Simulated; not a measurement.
# Bands of NbAs$_{2}$

```yaml
crystal:
  lattice:
    - [4.68400, -1.69800, 0.00000]
    - [4.68400, 1.69800, 0.00000]
    - [-3.83093, 0.00000, 6.79326]
  atoms:
    - { symbol: Nb, position: [0.15740, 0.15740, 0.19650] }
    - { symbol: Nb, position: [0.84260, 0.84260, 0.80350] }
    - { symbol: As, position: [0.40590, 0.40590, 0.10840] }
    - { symbol: As, position: [0.59410, 0.59410, 0.89160] }
    - { symbol: As, position: [0.86000, 0.86000, 0.47200] }
    - { symbol: As, position: [0.14000, 0.14000, 0.52800] }
```

Atoms are numbered in the order listed.

Conventional cell: a = 9.368 Å, b = 3.396 Å, c = 7.799 Å, α = 90.00°, β = 119.42°, γ = 90.00°. Nb (atom 1) has 8 As at 2.66 to 2.74 Å and 1 Nb at 3.04 Å as nearest neighbours. As (atom 3) has 5 Nb at 2.70 to 2.74 Å and 3 As at 2.98 to 3.07 Å as nearest neighbours. As (atom 5) is surrounded by 1 As at 2.44 Å and 3 Nb at 2.66 to 2.67 Å.

The cell is a measured one (Crystallography Open Database entry 2004123); the temperature and pressure of the measurement aren't taken into account, and nothing was relaxed.

The calculation used an electronic-structure code, DFT, PBE, all-electron LAPW, scalar-relativistic.

The runs use a Γ-centred 9×9×4 k mesh, Fermi–Dirac smearing of 0.05 eV, basis error target 1 meV/atom, no spin polarisation.

Points in fractions of the reciprocal vectors of this cell: Γ (0, 0, 0), C (-0.293, 0.293, 0), C2 (-0.707, -0.293, 0), Y2 (-0.5, -0.5, 0), M2 (-0.5, -0.5, 0.5), D (-0.732, -0.268, 0.5), D2 (-0.268, 0.268, 0.5), A (0, 0, 0.5). The path joins them by straight lines in the order Γ–C–C2–Y2–Γ–M2–D–D2–A; legs that retrace an earlier one aren't tabulated. Energies are in eV from the Fermi level.

Task: Metal or insulator at this level of theory?

Result: No gap opens: metallic or semimetallic.

Task: Tabulate bands 74 to 80, counted from the lowest band of the run, along the path.

Result: 
```tsv
k (1/Å)	point	band 74	band 75	band 76	band 77	band 78	band 79	band 80
0.00	Γ	-1.76	-1.11	-0.87	-0.20	0.78	1.19	1.92
0.27		-1.79	-1.46	-1.38	-0.30	1.07	1.24	1.69
0.54		-2.19	-1.70	-1.64	-0.75	0.97	1.60	1.74
0.81		-2.04	-1.82	-1.78	-1.16	1.14	1.39	1.87
1.09	C	-2.16	-1.61	-1.49	-1.08	0.82	0.97	1.62
1.29		-2.03	-1.82	-1.32	-1.26	1.18	1.40	1.85
1.50		-2.19	-1.87	-1.44	-1.04	1.47	1.99	2.23
1.71		-2.03	-1.82	-1.32	-1.26	1.18	1.40	1.85
1.92	C2	-2.16	-1.61	-1.49	-1.08	0.82	0.97	1.62
2.11		-1.53	-1.29	-1.05	-0.90	0.71	0.99	1.22
2.30		-1.17	-1.15	-0.73	-0.43	0.45	0.83	1.33
2.49		-1.07	-0.61	-0.43	-0.21	0.21	0.73	1.90
2.68	Y2	-0.92	-0.83	-0.22	-0.12	0.51	0.74	1.87
2.88		-1.12	-1.08	-0.53	-0.46	0.84	0.91	1.60
3.07		-1.33	-1.29	-0.95	-0.60	0.97	1.52	1.62
3.26		-1.55	-1.09	-1.03	-0.31	0.88	1.28	2.03
3.45	Γ	-1.76	-1.11	-0.87	-0.20	0.78	1.19	1.92
3.62		-1.73	-1.11	-0.84	-0.31	0.80	1.27	2.03
3.79		-1.57	-1.05	-0.65	-0.56	0.81	1.35	1.84
3.96		-1.42	-0.90	-0.75	-0.26	0.72	1.28	1.47
4.13	M2	-0.95	-0.79	-0.70	0.08	0.52	1.19	1.33
4.35		-1.19	-0.94	-0.57	-0.18	-0.14	1.42	1.78
4.56		-1.58	-1.21	-1.05	-0.49	0.12	1.59	1.72
4.77		-2.10	-1.85	-1.25	-0.70	0.82	1.41	1.43
4.99	D	-2.31	-2.14	-1.60	-0.79	1.04	1.42	1.53
5.18		-2.15	-1.73	-1.44	-0.86	0.77	1.23	2.06
5.38		-1.88	-1.76	-1.40	-0.74	0.50	1.26	1.95
5.58		-2.15	-1.73	-1.44	-0.86	0.77	1.23	2.06
5.77	D2	-2.31	-2.14	-1.60	-0.79	1.04	1.42	1.53
6.02		-1.89	-1.88	-1.65	-1.08	0.71	1.52	1.75
6.27		-1.98	-1.56	-1.53	-1.20	0.44	1.58	1.85
6.51		-2.00	-1.66	-0.79	-0.76	0.13	1.69	2.09
6.76	A	-1.74	-1.31	-0.62	-0.22	0.05	2.06	2.15
```

Cost: the run behind this (6 atoms in its input) took 3.4 min of wall time on 2 threads (processor not recorded). The program was a development build.
